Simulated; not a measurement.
input.yaml

```yaml
crystal:
  lattice:
    - [4.0433218704, 0.0, 0.0]
    - [0.0, 5.5942635838, 0.0]
    - [0.0, 22.3770592306, 22.4494593835]
  atoms:
    - { symbol: O, position: [0.4859022564, 0.6609109755, 0.0222722513] }
    - { symbol: O, position: [0.4859022564, 0.1609109755, 0.0222722513] }
    - { symbol: Ba, position: [0.0048958012, 0.1617172327, 0.0845706733] }
    - { symbol: Ti, position: [0.5200640155, 0.6617172327, 0.0845706733] }
    - { symbol: O, position: [0.9752356704, 0.6617172327, 0.0845706733] }
    - { symbol: O, position: [0.4859022564, 0.6625234899, 0.1468690954] }
    - { symbol: O, position: [0.4859022564, 0.1625234899, 0.1468690954] }
    - { symbol: Ba, position: [0.0048958012, 0.1633297471, 0.2091675175] }
    - { symbol: Ti, position: [0.5200640155, 0.6633297471, 0.2091675175] }
    - { symbol: O, position: [0.9752356704, 0.6633297471, 0.2091675175] }
    - { symbol: O, position: [0.4859022564, 0.6641360043, 0.2714659395] }
    - { symbol: O, position: [0.4859022564, 0.1641360043, 0.2714659395] }
    - { symbol: Ba, position: [0.0048958012, 0.1649422615, 0.3337643616] }
    - { symbol: Ti, position: [0.5200640155, 0.6649422615, 0.3337643616] }
    - { symbol: O, position: [0.9752356704, 0.6649422615, 0.3337643616] }
    - { symbol: O, position: [0.4859022564, 0.6657485187, 0.3960627837] }
    - { symbol: O, position: [0.4859022564, 0.1657485187, 0.3960627837] }
    - { symbol: Ba, position: [0.0048958012, 0.1665547759, 0.4583612058] }
    - { symbol: Ti, position: [0.5200640155, 0.6665547759, 0.4583612058] }
    - { symbol: O, position: [0.9752356704, 0.6665547759, 0.4583612058] }
    - { symbol: O, position: [0.4781974616, 0.6665547759, 0.5208612058] }
    - { symbol: O, position: [0.4781855007, 0.1665547759, 0.5208612058] }
    - { symbol: K, position: [0.0006714231, 0.1657485187, 0.5835627837] }
    - { symbol: Nb, position: [0.5147910814, 0.6657485187, 0.5835627837] }
    - { symbol: O, position: [0.9761545333, 0.6657485187, 0.5835627837] }
    - { symbol: O, position: [0.4781974616, 0.6649422615, 0.6462643616] }
    - { symbol: O, position: [0.4781855007, 0.1649422615, 0.6462643616] }
    - { symbol: K, position: [0.0006714231, 0.1641360043, 0.7089659395] }
    - { symbol: Nb, position: [0.5147910814, 0.6641360043, 0.7089659395] }
    - { symbol: O, position: [0.9761545333, 0.6641360043, 0.7089659395] }
    - { symbol: O, position: [0.4781974616, 0.6633297471, 0.7716675175] }
    - { symbol: O, position: [0.4781855007, 0.1633297471, 0.7716675175] }
    - { symbol: K, position: [0.0006714231, 0.1625234899, 0.8343690954] }
    - { symbol: Nb, position: [0.5147910814, 0.6625234899, 0.8343690954] }
    - { symbol: O, position: [0.9761545333, 0.6625234899, 0.8343690954] }
    - { symbol: O, position: [0.4781974616, 0.6617172327, 0.8970706733] }
    - { symbol: O, position: [0.4781855007, 0.1617172327, 0.8970706733] }
    - { symbol: K, position: [0.0006714231, 0.1609109755, 0.9597722513] }
    - { symbol: Nb, position: [0.5147910814, 0.6609109755, 0.9597722513] }
    - { symbol: O, position: [0.9761545333, 0.6609109755, 0.9597722513] }
basis:
  ecutwfc: 420
kpoints:
  mp_grid: { grid: [7, 5, 1] }
hamiltonian:
  xc: pbesol
scf:
  occupations: { method: gaussian, width: 0.02 }
output:
  forces: true
  stress: true
  eigenvalues: true
  populations: true
  write_density: true
  write_potential: true
  elf: true
  volumetric_format: npy
relax:
  adjacent_minimum: "off"
  f_tol: 0.02
  max_steps: 70
  cell: { fix: [a, b, gamma], stress_tol: 0.15 }
```

Command:
```bash
dft run input.yaml --threads 4 --pin off --max-ram 10240MiB --backend cpu --events-out ev --progress --plain --runs-dir out
```

Theory: DFT PBEsol, scalar-relativistic, plane waves, PAW.

From the run's log, abridged (iterations and final results):

```
SCF iter   1: F=—  HF=-70907.394635 eV  |F-HF|=—  |Δ(HF+E_count)|=         —  Δρ=1.72e-2  dr2=1.30e0  ethr=1.77e-3  ⟨swp⟩=6.0  Hψ=14893  notcnv=0  defer=94
SCF iter   2: F=—  HF=-70907.129724 eV  |F-HF|=—  |Δ(HF+E_count)|=   2.65e-1  Δρ=4.72e-3  dr2=1.29e-1  ethr=4.05e-4  ⟨swp⟩=2.4  Hψ=5750  notcnv=0  defer=582
SCF iter   3: F=—  HF=-70907.109633 eV  |F-HF|=—  |Δ(HF+E_count)|=   2.01e-2  Δρ=1.27e-3  dr2=8.70e-3  ethr=4.02e-5  ⟨swp⟩=2.1  Hψ=4454  notcnv=0  defer=583
SCF iter   4: F=—  HF=-70907.108782 eV  |F-HF|=—  |Δ(HF+E_count)|=   8.51e-4  Δρ=1.30e-4  dr2=7.18e-5  ethr=2.72e-6  ⟨swp⟩=2.0  Hψ=6020  notcnv=0  defer=583
SCF iter   5: F=—  HF=-70907.108651 eV  |F-HF|=—  |Δ(HF+E_count)|=   1.30e-4  Δρ=3.91e-5  dr2=6.33e-6  ethr=2.24e-8  ⟨swp⟩=2.1  Hψ=6357  notcnv=0  defer=583
SCF iter   6: F=—  HF=-70907.108656 eV  |F-HF|=—  |Δ(HF+E_count)|=   5.15e-6  Δρ=1.06e-5  dr2=7.02e-7  ethr=1.98e-9  ⟨swp⟩=2.0  Hψ=5483  notcnv=0  defer=583
SCF iter   7: F=-70907.108657 eV  HF=-70907.108657 eV  |F-HF|=1.27e-8  |Δ(HF+E_count)|=   5.67e-7  Δρ=2.99e-6  dr2=6.10e-8  ethr=3.13e-11  ⟨swp⟩=16.7  Hψ=31130  notcnv=0
SCF 1 converged in 7 iterations: F = -70907.108657 eV  dr2 = 6.10e-8
relax step   1: F+E_penalty+E_count = -70907.10865682 eV  Δ(F+E_penalty+E_count) = +0.000e0 eV  max|allowed force component| = 4.319e-1 eV/Å  Δτ_max = 0.0000 Å  P = +0.456 GPa  Ω = 507.793 Å³  fix = [a, b, gamma]  reactions: a +0.798, b +0.407 GPa; gamma +0.000 GPa/rad (7 SCF iters, dr2 threshold 1.00e-7 eV, accepted)
Crystal: 40 atoms, lattice volume = 508.104 Å³
Initial density: handed on by an earlier stage of this run
Initial wavefunctions: those handed on with the density
SCF iter   1: F=—  HF=-70907.150271 eV  |F-HF|=—  |Δ(HF+E_count)|=         —  Δρ=5.53e-3  dr2=3.27e-1  ethr=1.02e-4  ⟨swp⟩=6.0  Hψ=14316  notcnv=0  defer=6
SCF iter   2: F=—  HF=-70907.099652 eV  |F-HF|=—  |Δ(HF+E_count)|=   5.06e-2  Δρ=2.77e-3  dr2=1.07e-1  ethr=1.02e-4  ⟨swp⟩=3.7  Hψ=5788  notcnv=0  defer=53
SCF iter   3: F=—  HF=-70907.078030 eV  |F-HF|=—  |Δ(HF+E_count)|=   2.16e-2  Δρ=4.81e-4  dr2=3.06e-3  ethr=3.33e-5  ⟨swp⟩=4.2  Hψ=5906  notcnv=0  defer=262
SCF iter   4: F=—  HF=-70907.077340 eV  |F-HF|=—  |Δ(HF+E_count)|=   6.90e-4  Δρ=1.75e-4  dr2=2.29e-4  ethr=9.56e-7  ⟨swp⟩=1.8  Hψ=4701  notcnv=0  defer=294
SCF iter   5: F=—  HF=-70907.077315 eV  |F-HF|=—  |Δ(HF+E_count)|=   2.42e-5  Δρ=4.68e-5  dr2=1.23e-5  ethr=7.14e-8  ⟨swp⟩=2.0  Hψ=6095  notcnv=0  defer=297
SCF iter   6: F=-70907.077316 eV  HF=-70907.077316 eV  |F-HF|=5.12e-8  |Δ(HF+E_count)|=   6.59e-7  Δρ=1.11e-5  dr2=5.85e-7  ethr=1.25e-9  ⟨swp⟩=19.4  Hψ=39590  notcnv=0
SCF 2 converged in 6 iterations: F = -70907.077316 eV  dr2 = 5.85e-7
relax step   2: F+E_penalty+E_count = -70907.07731609 eV  Δ(F+E_penalty+E_count) = +3.134e-2 eV  max|allowed force component| = 8.202e-1 eV/Å  Δτ_max = 0.1144 Å  P = +0.481 GPa  Ω = 508.104 Å³  energy of the carried Pulay correction = -1.153e-3 eV  fix = [a, b, gamma]  (6 SCF iters, dr2 threshold 4.00e-6 eV, rejected (line search))
Crystal: 40 atoms, lattice volume = 508.535 Å³
Basis set: ecut = 420 eV, 9977 PW (Γ), exchange–correlation on 60×80×432 points (8 copies of the dense FFT grid, shifted against one another)
SCF iter   1: F=—  HF=-70907.099478 eV  |F-HF|=—  |Δ(HF+E_count)|=         —  Δρ=4.13e-3  dr2=1.42e-1  ethr=4.33e-5  ⟨swp⟩=10.3  Hψ=15248  notcnv=0  defer=12
SCF iter   2: F=—  HF=-70907.075579 eV  |F-HF|=—  |Δ(HF+E_count)|=   2.39e-2  Δρ=2.06e-3  dr2=4.40e-2  ethr=4.33e-5  ⟨swp⟩=2.6  Hψ=4829  notcnv=0  defer=401
SCF iter   3: F=—  HF=-70907.065156 eV  |F-HF|=—  |Δ(HF+E_count)|=   1.04e-2  Δρ=3.25e-4  dr2=1.33e-3  ethr=1.37e-5  ⟨swp⟩=2.9  Hψ=5080  notcnv=0  defer=474
SCF iter   4: F=—  HF=-70907.064974 eV  |F-HF|=—  |Δ(HF+E_count)|=   1.82e-4  Δρ=1.16e-4  dr2=9.99e-5  ethr=4.16e-7  ⟨swp⟩=1.9  Hψ=4581  notcnv=0  defer=474
SCF iter   5: F=—  HF=-70907.065083 eV  |F-HF|=—  |Δ(HF+E_count)|=   1.09e-4  Δρ=2.67e-5  dr2=4.59e-6  ethr=3.12e-8  ⟨swp⟩=2.0  Hψ=5913  notcnv=0  defer=474
SCF iter   6: F=—  HF=-70907.064731 eV  |F-HF|=—  |Δ(HF+E_count)|=   3.51e-4  Δρ=8.74e-6  dr2=3.97e-7  ethr=1.43e-9  ⟨swp⟩=2.0  Hψ=5225  notcnv=0  defer=479
SCF iter   7: F=—  HF=-70907.064731 eV  |F-HF|=—  |Δ(HF+E_count)|=   2.40e-8  Δρ=2.67e-6  dr2=3.49e-8  ethr=1.24e-10  ⟨swp⟩=2.0  Hψ=5924  notcnv=0  defer=479
SCF iter   8: F=-70907.064731 eV  HF=-70907.064731 eV  |F-HF|=8.15e-10  |Δ(HF+E_count)|=   5.09e-9  Δρ=8.45e-7  dr2=3.22e-9  ethr=1.12e-12  ⟨swp⟩=19.2  Hψ=30190  notcnv=0
SCF 3 converged in 8 iterations: F = -70907.064731 eV  dr2 = 3.22e-9
relax step   3: F+E_penalty+E_count = -70907.06473141 eV  Δ(F+E_penalty+E_count) = +4.393e-2 eV  max|allowed force component| = 1.268e0 eV/Å  Δτ_max = 0.0572 Å  P = +0.247 GPa  Ω = 508.535 Å³  energy of the carried Pulay correction = -2.755e-3 eV  fix = [a, b, gamma]  (8 SCF iters, rejected (line search))
Crystal: 40 atoms, lattice volume = 508.135 Å³
SCF iter   1: F=—  HF=-70907.171621 eV  |F-HF|=—  |Δ(HF+E_count)|=         —  Δρ=2.94e-3  dr2=8.85e-2  ethr=2.73e-5  ⟨swp⟩=8.9  Hψ=13598  notcnv=0  defer=5
SCF iter   2: F=—  HF=-70907.161864 eV  |F-HF|=—  |Δ(HF+E_count)|=   9.76e-3  Δρ=1.57e-3  dr2=3.47e-2  ethr=2.73e-5  ⟨swp⟩=3.8  Hψ=4427  notcnv=0  defer=150
SCF iter   3: F=—  HF=-70907.156111 eV  |F-HF|=—  |Δ(HF+E_count)|=   5.75e-3  Δρ=2.47e-4  dr2=1.07e-3  ethr=1.08e-5  ⟨swp⟩=4.4  Hψ=5100  notcnv=0  defer=218
SCF iter   4: F=—  HF=-70907.155947 eV  |F-HF|=—  |Δ(HF+E_count)|=   1.64e-4  Δρ=1.02e-4  dr2=6.68e-5  ethr=3.33e-7  ⟨swp⟩=2.0  Hψ=4573  notcnv=0  defer=228
SCF iter   5: F=—  HF=-70907.156111 eV  |F-HF|=—  |Δ(HF+E_count)|=   1.64e-4  Δρ=2.84e-5  dr2=3.72e-6  ethr=2.09e-8  ⟨swp⟩=2.0  Hψ=6133  notcnv=0  defer=230
SCF iter   6: F=—  HF=-70907.155760 eV  |F-HF|=—  |Δ(HF+E_count)|=   3.51e-4  Δρ=5.67e-6  dr2=1.49e-7  ethr=1.16e-9  ⟨swp⟩=2.0  Hψ=5912  notcnv=0  defer=269
SCF iter   7: F=—  HF=-70907.155760 eV  |F-HF|=—  |Δ(HF+E_count)|=   2.86e-8  Δρ=1.62e-6  dr2=1.38e-8  ethr=4.65e-11  ⟨swp⟩=2.0  Hψ=5610  notcnv=0  defer=269
SCF iter   8: F=-70907.155760 eV  HF=-70907.155760 eV  |F-HF|=3.20e-10  |Δ(HF+E_count)|=  8.29e-10  Δρ=4.91e-7  dr2=1.23e-9  ethr=1.12e-12  ⟨swp⟩=16.1  Hψ=28368  notcnv=0
   ...
SCF iter   6: F=-70907.160465 eV  HF=-70907.160465 eV  |F-HF|=1.46e-11  |Δ(HF+E_count)|=  4.37e-11  Δρ=1.56e-8  dr2=1.16e-12  ethr=1.00e-12  ⟨swp⟩=1.0  Hψ=3600  notcnv=0
SCF iter   7: F=-70907.160465 eV  HF=-70907.160465 eV  |F-HF|=1.46e-11  |Δ(HF+E_count)|=  1.46e-11  Δρ=6.39e-9  dr2=1.41e-13  ethr=1.00e-12  ⟨swp⟩=5.6  Hψ=15027  notcnv=0
SCF 10 converged in 7 iterations: F = -70907.160465 eV  dr2 = 1.41e-13
SCF converged after 7 iterations
Free energy (F): -70907.160465 eV
Harris-Foulkes:  -70907.160465 eV  (|F-HF|=1.46e-11)
Internal energy: -70907.160465 eV  (E = F + TS)
E sigma→0 (E₀):  -70907.160465 eV
Fermi energy:    10.277949 eV
--- Per-component energies (eV) ---
  E_band       = -1431.957497
  E_kinetic    = 8573.566416
  E_local      = -17876.908137  (includes V_loc(G=0)·N_el)
  E_nonlocal   = 1925.296896
  E_hartree    = 6482.938096
  E_xc         = -4058.192086
  E_vxc        = -4808.286938  (∫ρ·V_xc dr)
  E_paw        = -43406.810668  (= ΣΔE_a)
  E_vpaw       = -2211.560903  (= ΣTr[D̂ρ^β])
  E_aug_tail   = 0.058965  (compensation charges beyond the density's cutoff)
  E_ewald      = -22550.306504
  E_core_change = 3.196556  (= ΣΔE_core)
  E_smearing   =  0.000000  (= −TS)
--- Forces (eV/Å), atoms counted from 1 ---
  atom   1  O      0.00035363     0.00274459     0.00259869
  atom   2  O     -0.00117242    -0.00246139     0.00287613
  atom   3  Ba    -0.00109170     0.00026983    -0.00038395
  atom   4  Ti     0.00285680     0.00070947    -0.00463659
  atom   5  O     -0.00204927    -0.00025575     0.00237701
  atom   6  O      0.00068891     0.00026114    -0.00028626
  atom   7  O     -0.00021604    -0.00016580    -0.00025952
  atom   8  Ba     0.00128597    -0.00042676    -0.00086961
  atom   9  Ti    -0.00003026    -0.00069061    -0.00146775
  atom  10  O     -0.00030027     0.00070147     0.00042190
  atom  11  O      0.00050733    -0.00039935    -0.00145475
  atom  12  O     -0.00017960     0.00042811    -0.00106699
  atom  13  Ba     0.00154605     0.00034475     0.00365289
  atom  14  Ti    -0.00035620     0.00057355     0.00365389
  atom  15  O     -0.00011412    -0.00051229    -0.00226480
  atom  16  O      0.00082048    -0.00091423    -0.00065857
  atom  17  O     -0.00003187     0.00069699    -0.00061200
  atom  18  Ba    -0.00007124    -0.00000008     0.00183554
  atom  19  Ti     0.00190538    -0.00064612     0.00393858
  atom  20  O     -0.00130675     0.00023947    -0.00208403
  atom  21  O     -0.00029327    -0.00281797    -0.00323794
  atom  22  O     -0.00166902     0.00231060    -0.00278284
  atom  23  K     -0.00137677     0.00090935     0.00036495
  atom  24  Nb    -0.00102807     0.00103175    -0.00086381
  atom  25  O      0.00118982    -0.00002053     0.00092645
  atom  26  O      0.00015132     0.00187716     0.00110146
  atom  27  O     -0.00058012    -0.00211799     0.00092108
  atom  28  K      0.00051333     0.00016961    -0.00088062
  atom  29  Nb     0.00086029    -0.00105708    -0.00001459
  atom  30  O     -0.00073578    -0.00002309     0.00000248
  atom  31  O      0.00046225     0.00058543    -0.00059771
  atom  32  O      0.00071955    -0.00064136    -0.00023909
  atom  33  K     -0.00224102     0.00084156     0.00004831
  atom  34  Nb     0.00019974     0.00027299    -0.00261140
  atom  35  O     -0.00149902     0.00010402     0.00067535
  atom  36  O      0.00072575    -0.00219194     0.00036644
  atom  37  O      0.00009171     0.00214087     0.00071843
  atom  38  K     -0.00053786    -0.00109710    -0.00161388
  atom  39  Nb     0.00133378    -0.00083839     0.00102737
  atom  40  O      0.00066493     0.00006500     0.00137975
--- Stress (GPa, compression-positive) ---
        0.657569       0.000091      -0.002860
        0.000091       0.559412       0.002542
       -0.002860       0.002542       0.014597
  P = ⅓ Tr σ = 0.4105 GPa (4.105 kbar)
--- Band table (eV; the first three rows and the last of 18) ---
  k-point 0: bands = ["-46.6728", "-46.6714", "-46.6576", "-46.6562", "-45.2894", "-45.2880", "-45.2864", "-45.2854", "-23.0912", "-23.0885", "-23.0814", "-23.0801", "-23.0740", "-23.0722", "-23.0565", "-23.0490", "-23.0388", "-23.0269", "-23.0244", "-23.0183", "-21.5687", "-21.5625", "-21.5419", "-21.5240", "-21.5226", "-21.5163", "-21.5003", "-21.4995", "-21.4946", "-21.4791", "-21.4501", "-21.4465", "-17.8394", "-17.8183", "-17.7931", "-17.7919", "-15.1734", "-15.1195", "-15.0425", "-14.9815", "-7.7773", "-7.7122", "-7.6159", "-7.5040", "-7.4234", "-7.4018", "-7.3572", "-7.2914", "-7.2411", "-7.2249", "-7.1036", "-7.0448", "-6.8657", "-6.8331", "-6.7396", "-6.6911", "-6.6602", "-6.6531",  ...
  k-point 1: bands = ["-46.6727", "-46.6715", "-46.6576", "-46.6562", "-45.2890", "-45.2879", "-45.2866", "-45.2857", "-23.0908", "-23.0886", "-23.0814", "-23.0802", "-23.0750", "-23.0736", "-23.0557", "-23.0516", "-23.0354", "-23.0307", "-23.0208", "-23.0186", "-21.5707", "-21.5663", "-21.5379", "-21.5310", "-21.5216", "-21.5164", "-21.5004", "-21.4996", "-21.4891", "-21.4824", "-21.4488", "-21.4443", "-17.8347", "-17.8171", "-17.7923", "-17.7915", "-15.1514", "-15.1078", "-15.0446", "-14.9950", "-7.7569", "-7.7470", "-7.6643", "-7.5410", "-7.4920", "-7.4665", "-7.4228", "-7.3312", "-7.3000", "-7.2215", "-7.1289", "-7.0593", "-6.8576", "-6.8180", "-6.7393", "-6.6801", "-6.6462", "-6.6255",  ...
  k-point 2: bands = ["-46.6725", "-46.6717", "-46.6576", "-46.6562", "-45.2881", "-45.2876", "-45.2871", "-45.2864", "-23.0901", "-23.0891", "-23.0815", "-23.0802", "-23.0771", "-23.0751", "-23.0574", "-23.0508", "-23.0368", "-23.0279", "-23.0214", "-23.0170", "-21.5752", "-21.5697", "-21.5410", "-21.5293", "-21.5199", "-21.5180", "-21.5006", "-21.4998", "-21.4909", "-21.4800", "-21.4465", "-21.4414", "-17.8246", "-17.8175", "-17.7914", "-17.7904", "-15.0987", "-15.0828", "-15.0538", "-15.0340", "-7.7863", "-7.7588", "-7.7147", "-7.6489", "-7.5801", "-7.5597", "-7.4765", "-7.4338", "-7.3001", "-7.2460", "-7.1755", "-7.0488", "-6.8643", "-6.7836", "-6.7096", "-6.6911", "-6.6438", "-6.6262",  ...
  k-point 17: bands = ["-46.6720", "-46.6708", "-46.6568", "-46.6555", "-45.2873", "-45.2862", "-45.2849", "-45.2840", "-23.1366", "-23.1335", "-23.1252", "-23.1240", "-23.0723", "-23.0710", "-23.0531", "-23.0493", "-23.0332", "-23.0287", "-23.0188", "-23.0166", "-21.6377", "-21.6314", "-21.6185", "-21.6177", "-21.5644", "-21.5606", "-21.5316", "-21.5247", "-21.4840", "-21.4775", "-21.4442", "-21.4399", "-17.8154", "-17.8038", "-17.7785", "-17.7774", "-15.0503", "-15.0217", "-14.9732", "-14.9314", "-7.6354", "-7.5555", "-7.4633", "-7.2922", "-7.1573", "-7.1342", "-6.9060", "-6.8817", "-6.7650", "-6.6954", "-6.6789", "-6.6448", "-6.6384", "-6.6247", "-6.5993", "-6.5825", "-6.5632", "-6.5422", ...
--- Relaxed structure (9 steps of the walk, 6 accepted, 1 SCFs on fresh bases) ---
  F+E_penalty+E_count = -70907.16046487 eV   max|allowed force component| = 4.637e-3 eV/Å   (the final SCF, on the basis selected at the relaxed cell)
  cell:  # Å, volume = 508.1620 Å³
    - [4.04332187, 0.0, 4.99141569e-5]
    - [0.0, 5.59426358, -0.00012127]
    - [0.00027713, 22.37657255, 22.46526582]
  atoms:
    - { symbol: O, position: [0.48254165, 0.65424842, 0.02294570] }
    - { symbol: O, position: [0.48262175, 0.16225163, 0.02294259] }
    - { symbol: Ba, position: [0.00191704, 0.15725960, 0.08568466] }
    - { symbol: Ti, position: [0.52085034, 0.66197155, 0.08450793] }
    - { symbol: O, position: [0.96854388, 0.65779662, 0.08555498] }
    - { symbol: O, position: [0.48190718, 0.66232574, 0.14697484] }
    - { symbol: O, position: [0.48195227, 0.16188857, 0.14697698] }
    - { symbol: Ba, position: [0.00141754, 0.16309652, 0.20923015] }
    - { symbol: Ti, position: [0.51618928, 0.66248292, 0.20938163] }
    - { symbol: O, position: [0.97163944, 0.66234793, 0.20940967] }
    - { symbol: O, position: [0.48229331, 0.66371323, 0.27157037] }
    - { symbol: O, position: [0.48232593, 0.16372583, 0.27156735] }
    - { symbol: Ba, position: [0.00142126, 0.16440830, 0.33389462] }
    - { symbol: Ti, position: [0.51620658, 0.66496682, 0.33375712] }
    - { symbol: O, position: [0.97165065, 0.66508517, 0.33373120] }
    - { symbol: O, position: [0.48193225, 0.66515089, 0.39615780] }
    - { symbol: O, position: [0.48197425, 0.16557225, 0.39615889] }
    - { symbol: Ba, position: [0.00194358, 0.17024018, 0.45743877] }
    - { symbol: Ti, position: [0.52091696, 0.66547023, 0.45863168] }
    - { symbol: O, position: [0.96858531, 0.66968808, 0.45757435] }
    - { symbol: O, position: [0.48263586, 0.67320205, 0.52019003] }
    - { symbol: O, position: [0.48270758, 0.16523429, 0.52018686] }
    - { symbol: K, position: [0.00324561, 0.17017983, 0.58243834] }
    - { symbol: Nb, position: [0.51294781, 0.66528650, 0.58367137] }
    - { symbol: O, position: [0.98185790, 0.66936886, 0.58264982] }
    - { symbol: O, position: [0.48219159, 0.66477467, 0.64629442] }
    - { symbol: O, position: [0.48221147, 0.16483551, 0.64629688] }
    - { symbol: K, position: [0.00409460, 0.16425613, 0.70893336] }
    - { symbol: Nb, position: [0.51921983, 0.66441031, 0.70889773] }
    - { symbol: O, position: [0.98035139, 0.66481782, 0.70879472] }
    - { symbol: O, position: [0.48198403, 0.66369359, 0.77157241] }
    - { symbol: O, position: [0.48196169, 0.16372792, 0.77156815] }
    - { symbol: K, position: [0.00425217, 0.16314462, 0.83420605] }
    - { symbol: Nb, position: [0.51923413, 0.66303985, 0.83424119] }
    - { symbol: O, position: [0.98035092, 0.66265005, 0.83433762] }
    - { symbol: O, position: [0.48211769, 0.66273212, 0.89683296] }
    - { symbol: O, position: [0.48212726, 0.16264690, 0.89683522] }
    - { symbol: K, position: [0.00309890, 0.15723405, 0.96071134] }
    - { symbol: Nb, position: [0.51280969, 0.66220842, 0.95945699] }
    - { symbol: O, position: [0.98176924, 0.65818928, 0.96046221] }
--- Löwdin populations: 40 sites ---
  site symbol q [e]
     0      O      6.7704
     1      O      6.7706
     2     Ba      8.2049
     3     Ti     10.7957
     4      O      6.7978
     5      O      6.8661
     6      O      6.8662
     7     Ba      8.2286
     8     Ti     10.8303
     9      O      6.8405
    10      O      6.8615
    11      O      6.8617
    12     Ba      8.2286
    13     Ti     10.8303
    14      O      6.8405
    15      O      6.8661
    16      O      6.8662
    17     Ba      8.2049
    18     Ti     10.7957
    19      O      6.7977
    20      O      6.7703
    21      O      6.7705
    22      K      8.2156
    23     Nb     11.6080
    24      O      6.7002
    25      O      6.6854
    26      O      6.6854
    27      K      8.1973
    28     Nb     11.5616
    29      O      6.6580
    30      O      6.6871
    31      O      6.6872
    32      K      8.1973
    33     Nb     11.5616
    34      O      6.6580
    35      O      6.6853
    36      O      6.6853
    37      K      8.2156
    38     Nb     11.6080
    39      O      6.7003
  spilling = 0.007305 (of n_electrons = 320.000000)
```

The relaxation met its thresholds.

It took 6.5 min on 4 threads of Intel(R) Xeon(R) 6975P-C (Granite Rapids), with other jobs on the host, peak memory 3.3 GiB.